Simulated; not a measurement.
## Migration of C in AlAs

Computed with DFT PBEsol, scalar-relativistic, plane waves, PAW. (420 eV cutoff, 2×2×2 k-mesh, Gaussian smearing of 0.02 eV, no spin polarisation)

In a supercell of 16 host sites, interstitial C hops to an equivalent place, moving 1.82 Å between the relaxed ends. Climbing-image nudged elastic band at fixed cell with images 0 (start) to 6 (end), the path measured over all atoms, converged to 0.05 eV/Å; the order of the saddle wasn't checked, and the small cell leaves errors of about a tenth of an eV.

Start:

```yaml
crystal:
  lattice:
    - [0.00000, 5.67580, -5.67580]
    - [5.67580, 5.67580, 0.00000]
    - [5.67580, 0.00000, -5.67580]
  atoms:
    - { symbol: Al, position: [0.48714, 0.00403, 0.50394] }
    - { symbol: Al, position: [0.49300, 0.49244, 0.52171] }
    - { symbol: Al, position: [0.00505, 0.00405, 0.50394] }
    - { symbol: Al, position: [0.99980, 0.50843, 0.49219] }
    - { symbol: Al, position: [0.49296, 0.02174, 0.99252] }
    - { symbol: Al, position: [0.52201, 0.48602, 0.98584] }
    - { symbol: Al, position: [0.99975, 0.99247, 0.00826] }
    - { symbol: Al, position: [0.00612, 0.48609, 0.98587] }
    - { symbol: As, position: [0.12633, 0.11566, 0.13325] }
    - { symbol: As, position: [0.13441, 0.61578, 0.11551] }
    - { symbol: As, position: [0.62498, 0.11559, 0.13325] }
    - { symbol: As, position: [0.59392, 0.65609, 0.15607] }
    - { symbol: As, position: [0.11546, 0.13472, 0.63454] }
    - { symbol: As, position: [0.12639, 0.63337, 0.61543] }
    - { symbol: As, position: [0.62906, 0.12097, 0.62106] }
    - { symbol: As, position: [0.62502, 0.63334, 0.61539] }
    - { symbol: C, position: [0.76155, 0.48861, 0.98837] }
```

Atom 17 jumps to (7.095, 7.096, -8.644) Å.

Question: Give the energy along the band and the structure at its top.

Answer:
```
image path (Å) E − E(0) (eV) C x (Å) C y (Å) C z (Å) force on C (eV/Å)
    0      0.00          0.000    8.383    7.096   -9.932               0.01
    1      0.96          0.197    8.350    6.989   -9.649               0.17
    2      1.92         -0.012    8.065    6.939   -9.216               0.02
    3      2.87          0.282    7.862    6.979   -9.162               0.01
    4      3.82         -0.011    7.818    6.941   -9.000               0.06
    5      4.77          0.203    7.411    7.007   -8.728               0.16
    6      5.72          0.000    7.095    7.096   -8.644               0.01
```

Barrier 0.28 eV. Image 3:
```yaml
crystal:
  lattice:
    - [0.00000, 5.67580, -5.67580]
    - [5.67580, 5.67580, 0.00000]
    - [5.67580, 0.00000, -5.67580]
  atoms:
    - { symbol: Al, position: [0.47904, 0.02816, 0.51987] }
    - { symbol: Al, position: [0.51411, 0.54806, 0.46938] }
    - { symbol: Al, position: [0.00193, 0.02544, 0.48638] }
    - { symbol: Al, position: [0.99831, 0.50772, 0.52676] }
    - { symbol: Al, position: [0.47891, 0.02777, 0.97342] }
    - { symbol: Al, position: [0.50834, 0.39256, 0.04985] }
    - { symbol: Al, position: [0.01227, 0.95832, 0.01464] }
    - { symbol: Al, position: [0.99763, 0.50756, 0.96701] }
    - { symbol: As, position: [0.10737, 0.13459, 0.11432] }
    - { symbol: As, position: [0.14001, 0.57767, 0.14077] }
    - { symbol: As, position: [0.63617, 0.01855, 0.17268] }
    - { symbol: As, position: [0.63110, 0.65890, 0.07333] }
    - { symbol: As, position: [0.10758, 0.13472, 0.64353] }
    - { symbol: As, position: [0.14437, 0.65587, 0.59985] }
    - { symbol: As, position: [0.62459, 0.17367, 0.60117] }
    - { symbol: As, position: [0.63185, 0.65950, 0.63606] }
    - { symbol: C, position: [0.72934, 0.50035, 0.88485] }
```

Cost: 1 run of about 11 core-minutes, on Intel Xeon 6975P-C (Granite Rapids) (shared hosts).